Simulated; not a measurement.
# Two inputs for Ba₃Ca₂Si₂N₆

Cell: a computed structure from the Materials Project (it need not be an observed phase), atoms as given.

Space group C2/c (No. 15); a = 10.1488, b = 6.8840, c = 13.4410 Å, β = 101.89°.

| site | Wyckoff | site symmetry | x | y | z |
| --- | --- | --- | --- | --- | --- |
| Ba1 | 4e | 2 | 0.5000 | 0.0966 | 0.2500 |
| Ba3 | 8f | 1 | 0.5594 | 0.7619 | 0.4927 |
| Ca | 8f | 1 | 0.1514 | 0.0612 | 0.2185 |
| Si | 8f | 1 | 0.7792 | 0.8514 | 0.0795 |
| N15 | 8f | 1 | 0.9368 | 0.9536 | 0.1301 |
| N19 | 8f | 1 | 0.2873 | 0.0906 | 0.0540 |
| N23 | 8f | 1 | 0.6677 | 0.8979 | 0.1607 |

One atom of each set is listed; the run and its k-mesh use a cell of 26 atoms with edges of 6.13, 6.13, 13.44 Å.

Reference run. Level of theory: DFT, PBE, plane waves and PAW, scalar-relativistic, 420 eV cutoff, Γ-centred 5×5×2 k-points, Fermi–Dirac smearing 0.02 eV.

(1) The input is changed as follows: `scf.occupations.method`: fermi_dirac → methfessel_paxton; `scf.occupations.width`: 0.02 → 0.15; `total_charge`: not typed → -1. What happens to V_zz (10²¹ V/m²) and η?

Results:

(1) 

```tsv
site	V_zz reference	η reference	V_zz changed	η changed
Ba1	6.66	0.35	7.46	0.15
Ba3	11.12	0.94	10.55	0.91
Ca	5.21	0.42	4.91	0.45
Si	2.87	0.40	2.89	0.42
N15	-1.46	0.10	-1.41	0.07
N19	1.55	0.95	1.58	0.85
N23	1.46	0.79	1.40	0.86
```

The largest change of V_zz is on Ba1, from 6.66 to 7.46. In per cent, |V_zz| changes by -5 to +12 on Ba, -6 on Ca, 0 on Si (all sites that start above 2). Where |V_zz| stays above 0.1, η moves most on Ba1, from 0.35 to 0.15. The changed cell holds a charge of -1 on a uniform background, so it isn't the neutral crystal. It has an odd number of electrons and no spin polarisation, so the extra carrier is shared by both spins and spread out, where a real one carries spin and can localise. The gap no longer holds the Fermi energy in the changed run, so its gradients also hang on the k-mesh and the smearing. SCF iterations: 7 and 11.

On the reference run: Without spin–orbit coupling (the program notes it for Ba) the gradients can shift by some per cent, and by up to a factor of two, as the program warns.

Of two timed runs behind this (inputs of 26 atoms), the shorter took 52 s of wall time and the longer 57 s, on one thread of Intel Xeon 6975P-C (Granite Rapids). Launch command: `dft run input.yaml --threads 1 --pin off --max-ram 2560MiB --backend cpu --events-out ev --progress --plain --runs-dir out`. The hosts were shared with other jobs. The program was a development build.
